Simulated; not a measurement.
The system is MnAu.

```xyz
2
Lattice="3.2078 0.0000 0.0000 0.0000 3.2078 0.0000 0.0000 0.0000 3.2078" Properties=species:S:1:pos:R:3 pbc="T T T"
Au    0.0000    0.0000    0.0000
Mn    1.6039    1.6039    1.6039
```

The cell comes from a database or a generator and needn't be the stable form of this composition.

Base run:

```yaml
Program: an electronic-structure code
Functional: PBE
Potentials_or_basis: built-in PAW
Cutoff: "420 eV (not typed: the program's choice for these potentials)"
k_mesh: 7 × 7 × 7
Occupations: fermi-dirac, width 0.05 eV
Spin: collinear spin, ferromagnetic start
Starting_moments: "[0.0, 5.0] μB"
Fixed_moment: 5 μB
```

Its results: pressure 8.1 GPa; site moments Au +0.29; Mn +4.33 μB.

Task: The run is repeated on the same cell with these changes: fixed moment from 5 μB to 3 μB; moments at the start from [0.0, 5.0] to [0.0, 3.0]. What comes out?

Result: Pressure -6.6 GPa; site moments Au -0.05; Mn +3.13 μB.

Caveats: the total moment is fixed, so each spin has its own Fermi level; the thresholds are loose for stress.

Two timed runs behind this (PBE single point; inputs of 2 atoms) took 1.6 s of wall time each, on 2 threads of Arm Neoverse V1. Launch command: `dft run input.yaml --threads 2 --pin off --max-ram 5632MiB --backend cpu --events-out ev --progress --plain --runs-dir out`. The hosts were shared with other jobs. The program was a development build.
